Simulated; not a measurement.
**Magnetic order of La2NiO4 at several levels**

```xyz
14
Lattice="-3.8760 3.8760 12.6830 1.9380 -1.9380 6.3415 1.9380 1.9380 -6.3415" Properties=species:S:1:pos:R:3 pbc="T T T"
La    0.0000    0.0000    4.5976
La    0.0000    0.0000    8.0854
Ni    0.0000    0.0000    0.0000
O     0.0000    1.9380    0.0000
O     1.9380    0.0000    0.0000
O     0.0000    0.0000    2.2791
O     0.0000    0.0000   10.4039
La   -1.9380    1.9380   10.9391
La   -1.9380    1.9380   14.4269
Ni   -1.9380    1.9380    6.3415
O    -1.9380    3.8760    6.3415
O     0.0000    1.9380    6.3415
O    -1.9380    1.9380    8.6206
O    -1.9380    1.9380   16.7454
```

The same starts (parallel, antiparallel patterns that fit this cell, and no moments) were run with plane-wave PAW DFT (atoms fixed, collinear spin, no spin-orbit coupling; 4×8×8 Γ-centred mesh, fermi-dirac occupations of width 0.050 eV) at these levels: PBE, 420 eV; PBE with U_eff = 6.4 eV on Ni d (all-electron-ortho-atomic projectors), 420 eV; r2SCAN, 500 eV; r2SCAN with U_eff = 2.5 eV on Ni d (all-electron-ortho-atomic projectors), 500 eV.

How do order, exchange and moments depend on the level?

The runs give, at zero smearing:

```tsv
level	lowest state	mean moment on Ni (μB)	parallel less best compensated antiparallel (meV per Ni)	gain over no moments (meV per Ni)
PBE	antiparallel, compensated	1.13	–	146
PBE + U	antiparallel, compensated	1.63	+65	1290
r2SCAN	antiparallel, compensated	1.55	+109	762
r2SCAN + U	antiparallel, compensated	1.63	+75	1391
```

Site moments are taken in small spheres that don't touch (radius about 0.4 of the atom's shortest bond), so those of the magnetic atoms read low. All levels favour antiparallel moments: the difference runs from +65 to +109 meV per Ni. The moment grows from 1.13 μB under PBE to 1.63 μB under PBE + U.

The cell is that of a Crystallography Open Database entry, unchanged but doubled along one cell vector so that moments can oppose.

Caveats: only orders that fit this cell were tried, so the true order may need a larger cell or canted moments; atoms and cell are held at the entry's values; differences under about 5 meV per magnetic atom weren't tested against a denser mesh or another U, and are taken as unresolved; the U is a value in common use, not computed for this crystal; the state without moments isn't the paramagnet, so the last column is no ordering energy, and a U inflates it; a dash marks a pair that wasn't found, or whose moments differ in size, so that the difference isn't exchange alone.
